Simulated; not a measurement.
SnAu: how the energy converges with the cutoff

SnAu, P1, a = 4.296 Å, b = 4.283 Å, c = 5.539 Å, α, β, γ = 89.9°, 89.7°, 120.4°. The program: PBEsol, PAW, cutoff varied, Γ-centred 8×8×6 mesh on 4 atoms, Gaussian smearing 0.10 eV; no spin polarisation. Single points at one geometry with displaced atoms, the cutoff alone changed; ΔE is the energy at zero smearing over the run at 600 eV. The runs up to 350 eV lie under the cutoff recommended for these PAW datasets.

```tsv
cutoff (eV)	ΔE (meV/atom)
200	7337.14
250	943.38
300	81.27
350	6.60
420	?
```

Task: Assume ΔE falls exponentially with the cutoff, fit y = ln ΔE against x, the cutoff in eV, to the other rows, and predict the missing value.

Result: y = 8.901, 6.849, 4.398, 1.887. Means x = 275.0, y = 5.5088; Σ(Δx)² = 12500, ΣΔxΔy = -587.3; the slope is their ratio. y = 18.43 − 0.04699 x, a factor of ten per 49 eV. At 420 eV this gives ΔE = 0.27 meV/atom. The run gave 1.52, a ratio of 0.18. Between neighbouring rows the decay runs from a factor of ten per 46 eV to one per 110 eV, so one exponential is only a rough guide. The fast fall gives way to a slow tail, so a fit to low cutoffs promises convergence too early.

Cost: 6 runs of about 5.7 core-minutes in all, on Arm Neoverse V2 (shared hosts).